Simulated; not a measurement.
# Lu: energy and pressure over a range of volumes, part 2 of 2

How stiff is Lu, and at what volume does the pressure vanish? The cell is scaled evenly, atoms carried along, and solved with LAPW, PAW and all-electron datasets made for the crystal.

DFT r²SCAN; a Materials Project cell. «Crystal datasets» are all-electron PAW datasets made for this crystal.

## 9. Volume × 1.04, LAPW

input.yaml

```yaml
crystal:
  lattice:
    - [3.5643476393, 0.0, 0.0]
    - [-1.7821738196, 3.0868156036, 0.0]
    - [0.0, 0.0, 5.5177515631]
  atoms:
    - { symbol: Lu, position: [0.3333333333, 0.6666666667, 0.25] }
    - { symbol: Lu, position: [0.6666666667, 0.3333333333, 0.75] }
kpoints:
  mp_grid: { grid: [12, 12, 7] }
scf:
  occupations: { method: fermi_dirac, width: 0.03 }
hamiltonian:
  xc: r2scan
  pseudopotentials: { kind: all_electron, lapw: { basis_error: 0.001 } }
output:
  forces: true
  stress: true
  eigenvalues: true
```

Run with:

```sh
$ dft run input.yaml --threads 1 --pin off --max-ram 2048MiB --backend cpu --events-out ev --progress --plain --runs-dir out
```

Standard output, cut to the lines that bear on the results:

```text
LAPW: plane waves up to 6.709 Å⁻¹, error target 1.0e-3 eV per atom; small_component_spin mean_spin; Lu in spheres of 1.721 Å, 35 of its electrons in bands, Dirac shells []
[...]
Pseudopotentials: kind: all_electron
Pseudopotential: Lu, LAPW, valence charge 35, Koelling and Harmon's equation, gaussian nucleus
Functional definition: r2SCAN
[...]
Crystal: 2 atoms, lattice volume = 60.709 Å³
Basis set: ecut = 171.50357132077866 eV, 311 PW (Γ), exchange–correlation at level 3
Bands: 42, of which v1, the nominal top of the filled ones, is band 35 counted from 1 (34 counted from 0)
Symmetry: 24 space group operations
Space group: P63/mmc (ITA 194), of the structure as read, at distance tolerance 3.9e-5 Å
k-points: 76 of 1008
[...]
SCF iter   1: F=—  HF=-792570.725489 eV  |F-HF|=—  |Δ(HF+E_count)|=         —  Δρ=1.27e-2  dr2=1.03e-1  dr2_τ=2.75e-1  ethr=1.47e-4  ⟨swp⟩=2.9  Hψ=20169  notcnv=0
[...]
the basis was enlarged: its passes take 4.2 MiB over the memory plan, 1 of 1 planned eigensolver slots
[...]
SCF iter   9: F=-792570.844117 eV  HF=-792570.844117 eV  |F-HF|=6.05e-9  |Δ(HF+E_count)|=   3.79e-7  Δρ=6.56e-6  dr2=3.59e-8  dr2_τ=1.96e-8  ethr=3.17e-10  ⟨swp⟩=3.0  Hψ=10022  notcnv=0
[...]
SCF converged after 9 iterations
Free energy (F): -792570.844117 eV
[...]
E sigma→0 (E₀):  -792570.839453 eV
Entropy (-TS):   -0.009327 eV (-4.663 meV/atom)
Fermi energy:    14.209193 eV
[...]
--- Forces (eV/Å), atoms counted from 1 ---
  atom   1  Lu     0.00000000     0.00000000     0.00000000
  atom   2  Lu    -0.00000000    -0.00000000    -0.00000000
[...]
--- Stress (GPa, compression-positive) ---
       -2.226763      -0.000000       0.000000
       -0.000000      -2.226763       0.000000
        0.000000       0.000000      -1.679919
  P = ⅓ Tr σ = -2.0445 GPa (-20.445 kbar)
--- Band table (eV; the first three rows and the last of 76) ---
[...]
```

It took 29 s on 1 thread of Arm Neoverse V1, shared host; peak memory 0.49 GiB.

Read from it: pressure -2.04 GPa; no gap.

## 10. Volume × 1.04, PAW

Changes to input.yaml since step 9:

```diff
@@ -14,3 +14,3 @@
   xc: r2scan
-  pseudopotentials: { kind: all_electron, lapw: { basis_error: 0.001 } }
+  pseudopotentials: { kind: paw }
 output:
@@ -19 +19,6 @@
   eigenvalues: true
+  efg: { contact_densities: true }
+  write_density: true
+  write_potential: true
+  elf: true
+  volumetric_format: npy
```

Run with:

```sh
$ dft run input.yaml --threads 1 --pin off --max-ram 2048MiB --backend cpu --events-out ev --progress --plain --runs-dir out
```

Standard output, cut to the lines that bear on the results:

```text
band count auto-derived: 31, from the close of a first SCF at 30 (N_el = 50.0; filled up to band 25; 30 by the electrons, moments and atoms)
Lu: output.efg is read without spin–orbit coupling, which moves field gradients at and beside such atoms by some per cent and up to a factor of two; PAW files take it under magnetization.noncollinear and magnetization.spin_orbit
[...]
[... 3 set-up lines as earlier in the session ...]
[...]
Crystal: 2 atoms, lattice volume = 60.709 Å³
Basis set: ecut = 500 eV, 1533 PW (Γ), exchange–correlation on 108×108×180 points (64 copies of the dense FFT grid, shifted against one another)
Bands: 30, of which v1, the nominal top of the filled ones, is band 25 counted from 1 (24 counted from 0)
[... 1 set-up line as earlier in the session ...]
[...]
Free energy (F): -29487.382234 eV
[...]
E sigma→0 (E₀):  -29487.377575 eV
Entropy (-TS):   -0.009318 eV (-4.659 meV/atom)
Fermi energy:    12.996637 eV
[...]
--- Forces (eV/Å), atoms counted from 1 ---
  atom   1  Lu     0.00000000     0.00000000     0.00000000
  atom   2  Lu    -0.00000000    -0.00000000    -0.00000000
[...]
--- Stress (GPa, compression-positive) ---
       -2.225783      -0.000000       0.000000
       -0.000000      -2.225783       0.000000
        0.000000       0.000000      -1.683930
  P = ⅓ Tr σ = -2.0452 GPa (-20.452 kbar)
--- PAW observables at the nuclei: V_zz in 10²¹ V/m², potentials from the cell's mean, atoms counted from 1 ---
  atom   1  Lu V_zz =    +6.704942   η = 0.0000   by run symmetry: allowed
            electrostatic potential = -13869.392425 V   contact ρ = 6961652.657876 e/Å³
  atom   2  Lu V_zz =    +6.704942   η = 0.0000   by run symmetry: allowed
            electrostatic potential = -13869.392425 V   contact ρ = 6961652.657876 e/Å³
--- Band table (eV; the first three rows and the last of 76) ---
[...]
```

It took 39 s on 1 thread of Arm Neoverse V1, shared host; peak memory 0.55 GiB.

In short: pressure -2.05 GPa; no gap; Vzz Lu1 6.70 (η = 0.00) (10²¹ V/m²).

## 11. Volume × 1.04, crystal datasets

Changes to input.yaml since step 10:

```diff
@@ -14,3 +14,3 @@
   xc: r2scan
-  pseudopotentials: { kind: paw }
+  pseudopotentials: { kind: all_electron, datasets: crystal }
 output:
@@ -20,5 +20 @@
   efg: { contact_densities: true }
-  write_density: true
-  write_potential: true
-  elf: true
-  volumetric_format: npy
```

Run with:

```sh
$ dft run input.yaml --threads 1 --pin off --max-ram 2048MiB --backend cpu --events-out ev --progress --plain --runs-dir out
```

Standard output, cut to the lines that bear on the results:

```text
[...]
band count auto-derived: 35 (N_el = 50.0; filled up to band 25; 30 by the electrons, moments and atoms)
Lu: output.efg is read without spin–orbit coupling, which moves field gradients at and beside such atoms by some per cent and up to a factor of two; PAW files take it under magnetization.noncollinear and magnetization.spin_orbit
[...]
[... 3 set-up lines as earlier in the session ...]
[...]
Crystal: 2 atoms, lattice volume = 60.709 Å³
Basis set: ecut = 340 eV, 881 PW (Γ), exchange–correlation on 90×90×135 points (27 copies of the dense FFT grid, shifted against one another)
Bands: 35, of which v1, the nominal top of the filled ones, is band 25 counted from 1 (24 counted from 0)
[... 1 set-up line as earlier in the session ...]
[...]
Fermi energy:    14.209256 eV
[...]
  The terms above E_closure are by the made datasets' own strengths, without shells solved beside the bands.
--- Forces (eV/Å), atoms counted from 1 ---
  atom   1  Lu     0.00000000     0.00000000     0.00000000
  atom   2  Lu    -0.00000000    -0.00000000    -0.00000000
[...]
--- Stress (GPa, compression-positive) ---
       -2.224526      -0.000000       0.000000
       -0.000000      -2.224526       0.000000
        0.000000       0.000000      -1.678765
  P = ⅓ Tr σ = -2.0426 GPa (-20.426 kbar)
--- PAW observables at the nuclei: V_zz in 10²¹ V/m², potentials from the cell's mean, atoms counted from 1 ---
  atom   1  Lu V_zz =    +6.808161   η = 0.0000   by run symmetry: allowed
            electrostatic potential = -13868.645949 V   contact ρ = 6948232.807687 e/Å³
  atom   2  Lu V_zz =    +6.808161   η = 0.0000   by run symmetry: allowed
            electrostatic potential = -13868.645949 V   contact ρ = 6948232.807687 e/Å³
--- Band table (eV; the first three rows and the last of 76) ---
[...]
```

Run time: 56 s. Hardware: 1 thread of Arm Neoverse V1, shared host; peak memory 0.91 GiB.

This run gives: pressure -2.04 GPa; no gap; Vzz Lu1 6.81 (η = 0.00) (10²¹ V/m²).

## 12. All volumes together

The rows at scale 1 come from earlier runs of the unscaled cell with the same settings.

| method | volume (Å³/atom) | F above the lowest (meV/atom) | pressure (GPa) | Vzz Lu1 (10²¹ V/m²) |
| --- | --- | --- | --- | --- |
| LAPW | 28.020 | 4.8 | 1.73 | – |
| LAPW | 28.603 | 0.5 | 0.65 | – |
| LAPW | 29.187 | 0.0 | -0.33 | – |
| LAPW | 29.771 | 2.9 | -1.23 | – |
| LAPW | 30.354 | 8.9 | -2.04 | – |
| PAW | 28.020 | 4.9 | 1.73 | 8.52 |
| PAW | 28.603 | 0.6 | 0.65 | 7.98 |
| PAW | 29.187 | 0.0 | -0.33 | 7.50 |
| PAW | 29.771 | 2.9 | -1.23 | 7.08 |
| PAW | 30.354 | 8.9 | -2.05 | 6.70 |
| crystal datasets | 28.020 | – | 1.73 | 8.67 |
| crystal datasets | 29.187 | – | -0.33 | 7.62 |
| crystal datasets | 30.354 | – | -2.04 | 6.81 |

## 13. Summary of results

The summary covers parts 1 to 2.

| quantity | value |
| --- | --- |
| equilibrium volume (LAPW) | 28.984 Å³/atom |
| bulk modulus (LAPW) | 48 GPa |
| its pressure derivative (LAPW) | 3.6 |
| equilibrium volume (PAW) | 28.984 Å³/atom |
| bulk modulus (PAW) | 48 GPa |
| its pressure derivative (PAW) | 3.6 |

In words: By LAPW, the pressure vanishes at 28.98 Å³/atom (-0.7 % from the starting cell) and the bulk modulus there is 48 GPa (Birch-Murnaghan, third order). Shape and positions are held, so a fully relaxed modulus can be lower. A measured bulk modulus of Lu is 47.6 GPa (300 K; a printed reference work, monograph); the calculated 48 GPa misses it by +1.0 %. The calculation is for a static lattice at 0 K; heat and zero-point motion mostly soften a crystal. PAW's volume lies less than 0.01 % and its modulus less than 0.1 % from LAPW's. No thermal or zero-point expansion is included. Spin-orbit coupling is left out, though the cell holds Lu; in elements this heavy it can shift bands and gaps by tenths of an eV.
